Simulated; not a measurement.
Take a crystal in which Br has been replaced by F on all its sites, with the cell rescaled by a rough guess (in some cases also distorted within its space group) and nothing relaxed:

```yaml
crystal:
  lattice:
    - [3.06816, 0.00000, 0.00000]
    - [0.00000, 3.06816, 0.00000]
    - [0.00000, 0.00000, 3.06816]
  atoms:
    - { symbol: Ag, position: [0.00000, 0.00000, 0.00000] }
    - { symbol: F, position: [0.50000, 0.50000, 0.50000] }
```

Computed with DFT PBE, scalar-relativistic, plane waves, PAW.

Settings: cutoff 420 eV, Γ-centred mesh 14×14×14 on the computed 2-atom cell, Gaussian smearing of 0.10 eV; no spin polarisation.

Q: Will this cell want to expand or contract, and how hard?

A: The pressure is -2.2 GPa (positive in compression), so the cell would contract.

Q: Is it a metal on this mesh?

A: Yes, a band crosses the Fermi level.

Q: What is its energy against the elements in their standard states?

A: -0.900 eV/atom at this unrelaxed geometry, with the elements in the same functional.

This CsCl-type form isn't the usual stable structure of the compound. Closed-shell ions balance this formula, so the missing gap can be the error of a semilocal functional.

Time and hardware: 3 timed runs behind this took 3.8 to 6.8 s of wall time each, on one thread (processor not recorded). Of these: PBE single point, 6.8 s. Launch command of the longest: `dft run input.yaml --threads 1 --pin off --max-ram 1331MiB --backend cpu --events-out ev --progress --plain --runs-dir out`. The program was a development build.
